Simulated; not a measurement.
**Ga₂AsP: strain energy, fitted**

Ga₂AsP, R3m, a = 3.930 Å, c = 19.262 Å. The structure is a Materials Project entry; whether it is the stable form wasn't checked. The program: r2SCAN, PAW, 500 eV, Γ-centred 12×12×2 mesh on 12 atoms, Gaussian smearing 0.02 eV; no spin polarisation. Series: strain along c alone, the other axes held, atoms relaxed; x is the strain in per cent. y is the free energy over the unstrained cell, V0 = 21.466 Å³/atom.

| x (%) | y (meV/atom) |
| --- | --- |
| -3.0 | 10.61 |
| -1.5 | 2.60 |
| 0.0 | 0.00 |
| 1.5 | 2.48 |
| 3.0 | ? |

Task: Fit y = c2 x² + c3 x³ to the other rows, turn c2 into a modulus, and predict the missing energy.

Result: Least squares on the rows shown. y = 1.128 x² − 0.01691 x³. In eV per unit strain² c2 is 11.28; this is C33 with relaxed ions (E = ½ C33 V0 ε²): 2 × 11.28 × 160.2 / (21.466) = 168 GPa. At x = 3.0 the fit asked for gives 9.70 meV/atom. The run gave 9.70 meV/atom, the same to the digits shown. The form still works here, 33 % of the fitted range beyond its end.

Time and hardware: 9 of the runs behind this (inputs of 12 atoms) took 2 to 3.3 min of wall time each (median 2.6 min), on one thread of AMD EPYC 9R45 (Zen 5) or Arm Neoverse V1. The hosts were shared, and the program was a development build.
